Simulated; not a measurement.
# Deforming TaC

```yaml
crystal:
  lattice:
    - [0.00000, 2.22700, 2.22700]
    - [2.22700, 0.00000, 2.22700]
    - [2.22700, 2.22700, 0.00000]
  atoms:
    - { symbol: Ta, position: [0.00000, 0.00000, 0.00000] }
    - { symbol: C, position: [0.50000, 0.50000, 0.50000] }
```

Atom numbers follow the list: Ta1, C2.

The cell is COD entry 9008731, as deposited and not checked against the literature; nothing was relaxed.

Spin polarisation is left out, and whether a magnetic state lies lower isn't shown here.

Spin–orbit coupling is left out, though it moves levels of the heavy atoms by tenths of an eV or more.

Method: DFT, PBE, all-electron LAPW, scalar-relativistic.

Sampling and basis: a Γ-centred 13×13×13 k mesh, Fermi–Dirac smearing of 0.08 eV, basis error target 0.25 meV/atom, no spin polarisation.

The unchanged cell is at 4.78 GPa, so energy changes include a term −P ΔV where the volume moves.

In a metal, stresses and small energies carry noise from the k mesh.

x, y and z are the Cartesian axes of the cell as listed; fractional coordinates follow a strain, and an engineering shear is twice the off-diagonal strain component.

With equal xy, yz and zx engineering shear strains of -3 %: energy change +18 meV/atom; stress change (xx, yy, zz, yz, xz, xy) 0.35, 0.35, 0.35, 5.51, 5.51, 5.51 GPa, compression positive.

With x and y strained by -3 %, z held: energy change +82 meV/atom; stress change (xx, yy, zz, yz, xz, xy) 32.78, 32.78, 7.31, 0.00, 0.00, 0.00 GPa, compression positive.

(1) With this change (atom 2 (C) moved by (0.0849, 0.0849, 0.0000) Å), what becomes of the energy and stress and forces?

(2) With this change (equal xy, yz and zx engineering shear strains of -1 %), what becomes of the energy and stress?

(3) With this change (equal xy, yz and zx engineering shear strains of +2 %), what becomes of the energy and stress?

(4) With this change (equal xy, yz and zx engineering shear strains of -2 %), what becomes of the energy and stress?

(5) With this change (equal xy, yz and zx engineering shear strains of +1 %), what becomes of the energy and stress?

(6) With this change (equal xy, yz and zx engineering shear strains of +3 %), what becomes of the energy and stress?

(7) What force constant does this one finite step give for C2 along its displacement (all its periodic images move with it)?

## Answers

(1) Energy change +46 meV/atom; stress change (xx, yy, zz, yz, xz, xy) 3.39, 3.39, -0.35, 0.00, 0.00, -0.23 GPa, compression positive; change of the force on C2 (-1.073, -1.073, 0.000) eV/Å.

(2) Energy change +2 meV/atom; stress change (xx, yy, zz, yz, xz, xy) 0.04, 0.04, 0.04, 1.87, 1.87, 1.87 GPa, compression positive.

(3) Energy change +8 meV/atom; stress change (xx, yy, zz, yz, xz, xy) 0.17, 0.17, 0.17, -3.81, -3.81, -3.81 GPa, compression positive.

(4) Energy change +8 meV/atom; stress change (xx, yy, zz, yz, xz, xy) 0.16, 0.16, 0.16, 3.72, 3.72, 3.72 GPa, compression positive.

(5) Energy change +2 meV/atom; stress change (xx, yy, zz, yz, xz, xy) 0.04, 0.04, 0.04, -1.90, -1.90, -1.90 GPa, compression positive.

(6) Energy change +18 meV/atom; stress change (xx, yy, zz, yz, xz, xy) 0.37, 0.37, 0.37, -5.71, -5.71, -5.71 GPa, compression positive.

(7) k = −ΔF·u/|u|² = 12.64 eV/Å², so the force pulls the atom back.

Time and hardware: 9 timed runs behind this (inputs of 2 atoms) took 40 s to 1.9 min of wall time each (median 67 s), on one thread of various AMD EPYC, Arm Neoverse and Intel Xeon processors (where recorded). Some hosts were shared with other jobs. The program was a development build.
